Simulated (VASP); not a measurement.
Write the native input for VASP 6.6.1 that does the following.

```yaml
Task: single point
Functional: PBE
Potentials_or_basis: VASP PAW PBE potentials, release 64 (La_GW, H_GW)
Cutoff: 450 eV
k_mesh: 4 × 4 × 4
Occupations: gaussian, width 0.02 eV
Spin: no spin polarisation
Further_INCAR_settings: ALGO = Normal; EDIFF = 1e-07
```

The structure of LaH3 lies in POSCAR:

```
LaH3
1.0
    0.0000000000      2.7864794500      2.7864794500
    2.7864794500      0.0000000000      2.7864794500
    2.7864794500      2.7864794500      0.0000000000
La H
1 3
Direct
    0.0000000000      0.0000000000      0.0000000000
    0.2500000000      0.2500000000      0.2500000000
    0.7500000000      0.7500000000      0.7500000000
    0.5000000000      0.5000000000      0.5000000000
```

The cell comes from a database or a generator and needn't be the stable form of this composition.

The input as run:

INCAR

```
SYSTEM = LaH3
PREC = Accurate
ENCUT = 450
EDIFF = 1E-7
ISMEAR = 0
SIGMA = 0.02
LREAL = .FALSE.
LASPH = .TRUE.
NELM = 100
ALGO = Normal
ISIF = 2
LWAVE = .FALSE.
LCHARG = .FALSE.
GGA = PE
```

KPOINTS

```
regular mesh
0
G
  4 4 4
  0 0 0
```

Potentials or basis: VASP PAW PBE potentials, release 64 (La_GW, H_GW).

Command:

```sh
$ cat potpaw_PBE.64/La_GW/POTCAR potpaw_PBE.64/H_GW/POTCAR > POTCAR
$ mpirun -np 1 vasp_std > vasp.out
```

It gave:

```
Pressure               : -0.9 GPa
Band gap on the k mesh : none (metal or under the smearing width)
```

Caveat: the k mesh is coarse (spacing up to 0.49 Å⁻¹), so the values aren't converged.

Wall time 19 s on 1 thread of AMD EPYC 7R13 Processor (Zen 3), with other jobs on the host, peak memory 0.13 GiB.
